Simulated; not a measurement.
# MgRh: properties at the relaxed cell

The task here is to estimate one member of a computed series from the others.

Method: DFT r2SCAN, scalar-relativistic, plane waves, PAW.

1 further run of the same task is left out (set aside as unsound or not needed).

## The system as given

The structure is cubic, space group Pm-3m (No. 221). The conventional cell has a = 3.090 Å, b = 3.090 Å, c = 3.090 Å, α = 90.00°, β = 90.00°, γ = 90.00°. Mg (site symmetry m-3m) has 8 Rh at 2.68 Å in its first shell of neighbours. Rh (site symmetry m-3m) has 8 Mg at 2.68 Å in its first shell of neighbours.

Coordinates:

```
Mg Rh
1.0
     3.09036    0.00000    0.00000
     0.00000    3.09036    0.00000
     0.00000    0.00000    3.09036
Mg Rh
1 1
Direct
  0.00000 0.00000 0.00000
  0.50000 0.50000 0.50000
```

This cell was relaxed beforehand with the same method: volume 14.76 Å³/atom, gap on the mesh none (metal).

Set-up of the first run:

Contents of input.yaml:

```yaml
crystal:
  lattice:
    - [3.0903616568, 0.0, 0.0]
    - [0.0, 3.0903616568, 0.0]
    - [0.0, 0.0, 3.0903616568]
  atoms:
    - { symbol: Mg, position: [0.0, 0.0, 0.0] }
    - { symbol: Rh, position: [0.5, 0.5, 0.5] }
basis:
  ecutwfc: 500
kpoints:
  mp_grid: { grid: [14, 14, 14] }
  band_path:
    path:
      - [[0.0, 0.0, 0.0], [0.0, 0.5, 0.0], [0.5, 0.5, 0.0], [0.0, 0.0, 0.0], [0.5, 0.5, 0.5], [0.0, 0.5, 0.0]]
      - [[0.5, 0.5, 0.5], [0.5, 0.5, 0.0]]
    npoints: 14
hamiltonian:
  xc: r2scan
scf:
  occupations: { method: gaussian, width: 0.1 }
  n_extra_bands: 6
output:
  forces: true
  stress: true
  eigenvalues: true
  populations: true
  dos: { projected: true, de: 0.02, nscf_kmesh: { grid: [21, 21, 21] } }
  bader: true
  write_density: true
  write_potential: true
  elf: true
  volumetric_format: npy
```

The run is started by

```bash
> dft run input.yaml --threads 1 --pin off --max-ram 2560MiB --backend cpu --events-out ev --progress --plain --runs-dir out
```

Among the steps run: Static run: bands, density of states and charges; The cell as listed, for comparison; The cell scaled to 0.97 of its volume; Volume × 1.03; Volume × 0.94; The cell scaled to 1.06 of its volume; The cell scaled to 0.91 of its volume; Volume × 1.10; The cell scaled to 0.88 of its volume.

One table of the session follows, with a row left open; its other results are not shown here.

It belongs to the step «Energy against volume». 

```
volume (Å³/atom)  energy above the lowest point (meV/atom)  pressure (GPa)
          12.986                                     106.4           21.69
          13.429                                      56.3           14.84
          13.872                                      23.5            9.06
          14.314                                       5.5            4.15
          14.757                                       0.0            0.00
          15.200                                         ?               ?
          15.642                                      19.1           -6.52
          16.233                                      49.5           -9.81
```

**Question.** Estimate the row for volume (Å³/atom) = 15.200.

Worked estimate for «energy above the lowest point (meV/atom)». A straight line through the neighbours (14.757, 0.0) and (15.642, 19.1) gives 0.0 + (19.1 − 0.0) × (15.200 − 14.757) / (15.642 − 14.757) = 9.6; a parabola fitted to 4 rows on both sides gives 5.2.

**Answer.** energy above the lowest point (meV/atom): 5.1; pressure (GPa): -3.53. In «energy above the lowest point (meV/atom)» the line misses by +4.5 and the parabola by +0.1.

Caveats from the session: The projections leave out shells that the potentials don't hold, such as empty d states.

Wall time of the runs with 2 atoms in the input, where recorded: r2SCAN single point (8 runs), 8 to 29 s each; r2SCAN cell relaxation, 33 s. They ran on one thread of Arm Neoverse V1. This isn't a like-for-like benchmark. The hosts were shared with other jobs. The program was a development build.
